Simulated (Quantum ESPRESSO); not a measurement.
Crystal: TiSe2.

```
CELL_PARAMETERS angstrom
3.53600 0.00000 0.00000
-1.76800 3.06227 0.00000
0.00000 0.00000 6.00400
ATOMIC_POSITIONS crystal
Se 0.66667 0.33333 0.74480
Se 0.33333 0.66667 0.25520
Ti 0.00000 0.00000 0.00000
```

* Program: Quantum ESPRESSO 7.5
* Task: relaxation of cell and atoms
* Functional: RPBE
* Dispersion: D4
* Potentials or basis: PseudoDojo 0.4.1 SR PBE standard
* Cutoff: 1170 eV
* Density cutoff: 4680 eV
* k mesh: 8 × 8 × 4
* Occupations: fermi-dirac, width 0.05 eV
* Spin: no spin polarisation

At the start: pressure -1.5 GPa; volume 21.67 Å³/atom.

Problem. Where does the relaxation end?

Solution. Over 10 steps the energy falls by 9.6 meV/atom and the volume is 20.44 Å³/atom (-5.7 %); space group P-3m1 (No. 164, to 0.05 Å).

Step by step:
```
step  energy change (eV)  largest force (eV/Å)  pressure (GPa)  volume (Å³)
   1              0.0000                0.1786           -1.45        65.01
   2             -0.0027                0.1730           -1.36        64.83
   3             -0.0223                0.0634            0.15        62.15
   4             -0.0227                0.0583            0.03        62.24
   5             -0.0251                0.0028           -0.48        62.41
   6             -0.0268                0.0513           -0.70        62.21
   7             -0.0280                0.0828           -0.60        61.78
   8             -0.0285                0.0671           -0.33        61.47
   9             -0.0289                0.0250           -0.05        61.30
  10             -0.0289                0.0037            0.02        61.32
```

Final structure:
```xyz
3
Lattice="3.4839 0.0000 0.0000 -1.7419 3.0171 0.0000 0.0000 0.0000 5.8342" Properties=species:S:1:pos:R:3 pbc="T T T"
Se    1.7419    1.0057    4.2776
Se    0.0000    2.0114    1.5566
Ti    0.0000    0.0000    0.0000
```

Caveat: the potentials were made for another functional, which shifts forces and pressure.

Time and hardware: the RPBE+D4 cell relaxation behind this (3 atoms in its input) took 14 min (wall time) on one thread of Arm Neoverse V2. The host was shared with other jobs.
